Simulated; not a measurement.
## ²⁷Al NMR of the central transition in RbAlH₈N₄

Cell: a Materials Project structure (computed, not necessarily an observed phase), atoms as given.

Space group P4/n:1 (No. 85); a = 7.6870, c = 5.1266 Å.

| site | Wyckoff | site symmetry | x | y | z |
| --- | --- | --- | --- | --- | --- |
| Rb | 2c | 4.. | 0.5000 | 0.0000 | 0.5766 |
| Al | 2a | -4.. | 0.5000 | 0.5000 | 0.0000 |
| H5 | 8g | 1 | 0.6663 | 0.2341 | 0.1716 |
| H6 | 8g | 1 | 0.3787 | 0.3638 | 0.5937 |
| N | 8g | 1 | 0.6664 | 0.5880 | 0.7671 |

One atom of each set is listed.

All values are calculated (DFT, PBE, plane waves and PAW, scalar-relativistic, 420 eV cutoff, Γ-centred 4×4×6 k-points, Fermi–Dirac smearing 0.02 eV), not measured.

²⁷Al has I = 5/2 and Q = 146.6 mb (Pyykkö 2018); at 28.2 T its Larmor frequency is ν₀ = 313.1 MHz. Only the quadrupole interaction is simulated: positions count from each site's isotropic chemical shift, and J coupling is left out, as are shift anisotropy and dipolar coupling, which fast spinning averages.

Task: Give C_Q, η, the quadrupolar product P_Q = |C_Q|(1 + η²/3)^½, the second-order isotropic shift and the breadth of the pattern (fast magic-angle spinning) for each Al site.

Result: 

```tsv
site	first shell	C_Q (MHz)	η	P_Q (MHz)	δ_QIS (ppm)	breadth (kHz)
Al	4 N at 1.88 Å	-3.02	0.00	3.02	-0.558	0.374
```

δ_QIS = −(ν_Q²/30ν₀²)[I(I+1) − 3/4](1 + η²/3) × 10⁶ ppm with ν_Q = 3|C_Q|/[2I(2I−1)]; it falls as 1/B₀² in ppm, and the breadth as 1/B₀ in kHz.

An axis of threefold or higher order runs through Al, so V_zz lies along it and η is zero.

Timing: a run of the calculation behind this (28 atoms in its input) took 45 s (wall time) on one thread of Arm Neoverse V1. Launch command: `dft run input.yaml --threads 1 --pin off --max-ram 2560MiB --backend cpu --events-out ev --progress --plain --runs-dir out`. The host was shared, and the program was a development build.
